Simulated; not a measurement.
# Si: random displacements

The calculation used DFT LDA, scalar-relativistic, plane waves, PAW. Settings: plane waves to 420 eV, k-mesh 12×12×12 (Γ-centred), Gaussian smearing 0.15 eV. No spin polarisation. Energies are free energies at this smearing, counted from the undisturbed cell; pressure is positive in compression.

The undisturbed cell (relaxed at this level; this form isn't the usual structure):

```xyz
8
Lattice="0.0000 0.0000 -4.9415 5.2170 0.0000 0.0000 -2.6085 -4.5180 0.0000" Properties=species:S:1:pos:R:3 pbc="T T T"
Si   -1.3042   -2.2590   -2.4708
Si   -1.3042   -2.2590    0.0000
Si    1.3042   -2.2590   -2.4708
Si    1.3042   -2.2590    0.0000
Si    0.0000    0.0000   -2.4708
Si    0.0000    0.0000    0.0000
Si    2.6085    0.0000   -2.4708
Si    2.6085    0.0000    0.0000
```

The atoms are displaced (Å, in the unstrained cell):

```csv
atom,ux,uy,uz
Si1,-0.008,0.013,0.040
Si2,-0.015,-0.021,0.013
Si3,-0.122,0.033,0.038
Si4,0.117,0.004,-0.021
Si5,0.067,0.015,-0.044
Si6,0.063,-0.068,0.108
Si7,-0.080,-0.027,-0.086
Si8,-0.020,0.051,-0.049
```

Strain (Voigt, engineering shear): (0.0001, 0.0963, 0.0121, -0.0380, 0.0928, 0.1700).

**Question.** What are the energy change, the stress and the forces?

**Answer.** ΔE = 114.5 meV/atom; stress (xx, yy, zz, yz, xz, xy; compression positive) (-5.17, -7.90, -4.20, 2.79, -5.69, -0.36) GPa.
```tsv
atom	Fx (eV/Å)	Fy	Fz
Si1	-0.14	0.07	-0.18
Si2	0.07	0.11	0.06
Si3	0.23	-0.23	-0.18
Si4	-0.15	-0.07	0.19
Si5	-0.32	0.19	0.83
Si6	-0.31	0.02	-0.95
Si7	0.39	-0.05	0.32
Si8	0.22	-0.03	-0.09
```

Cost: 1 run of about 1.1 core-minutes, on AMD EPYC 9R45 (Zen 5) (shared hosts).